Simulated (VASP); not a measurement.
GaS:

```xyz
8
Lattice="3.5850 0.0000 0.0000 -1.7925 3.1047 0.0000 0.0000 0.0000 15.5000" Properties=species:S:1:pos:R:3 pbc="T T T"
Ga    1.7893    1.0324   12.8606
Ga   -0.0257    2.0549    5.1443
Ga    1.7896    1.0281   10.4095
Ga    0.0132    2.0488    2.6186
S     1.7960    1.0460    6.2115
S    -0.0085    2.0848   13.9684
S     1.7995    1.0387    1.5396
S    -0.0209    2.0549    9.3027
```

The cell isn't the ideal one: atoms moved at random, drawn with an rms of 0.02 Å.

* Program: VASP 6.6.1
* Task: relaxation of the atoms
* Functional: LDA
* Potentials or basis: VASP PAW LDA potentials, release 64 (Ga_d, S)
* Cutoff: 520 eV
* k mesh: 7 × 7 × 2
* Occupations: gaussian, width 0.01 eV
* Spin: no spin polarisation

At the start: pressure -3.1 GPa; volume 21.57 Å³/atom.

Question: Where does the relaxation end?

Answer: Over 14 steps the energy falls by 9.2 meV/atom; space group P6_3/mmc (No. 194, to 0.05 Å).

Step by step:
```
step  energy change (eV)  largest force (eV/Å)  pressure (GPa)
   1              0.0000                0.6163           -3.07
   2             -0.0397                0.3013           -2.79
   3             -0.0462                0.3803           -2.66
   4             -0.0622                0.2236           -2.21
   5             -0.0666                0.2695           -1.83
   6             -0.0712                0.1886           -1.73
   7             -0.0718                0.1525           -1.69
   8             -0.0728                0.0987           -1.63
   9             -0.0728                0.0907           -1.61
  10             -0.0731                0.0434           -1.63
  11             -0.0731                0.0283           -1.66
  12             -0.0732                0.0158           -1.63
  13             -0.0732                0.0193           -1.63
  14             -0.0733                0.0092           -1.63
```

Final structure:
```
Ga S
1.0
     3.58500    0.00000    0.00000
    -1.79250    3.10470    0.00000
     0.00000    0.00000   15.50000
Ga S
4 4
Direct
  0.66536 0.33253 0.82971
  0.33143 0.66540 0.32833
  0.66291 0.33092 0.67363
  0.33320 0.66461 0.17227
  0.66462 0.33197 0.39670
  0.33193 0.66594 0.89812
  0.66652 0.33122 0.10387
  0.32971 0.66430 0.60523
```

Timing: the LDA relaxation behind this (8 atoms in its input) took 28 min (wall time) on one MPI rank of Intel Xeon Platinum 8559C (Emerald Rapids). Launch command: `mpirun -np 1 vasp_std > vasp.out`. The host was shared with other jobs, which can slow a run.
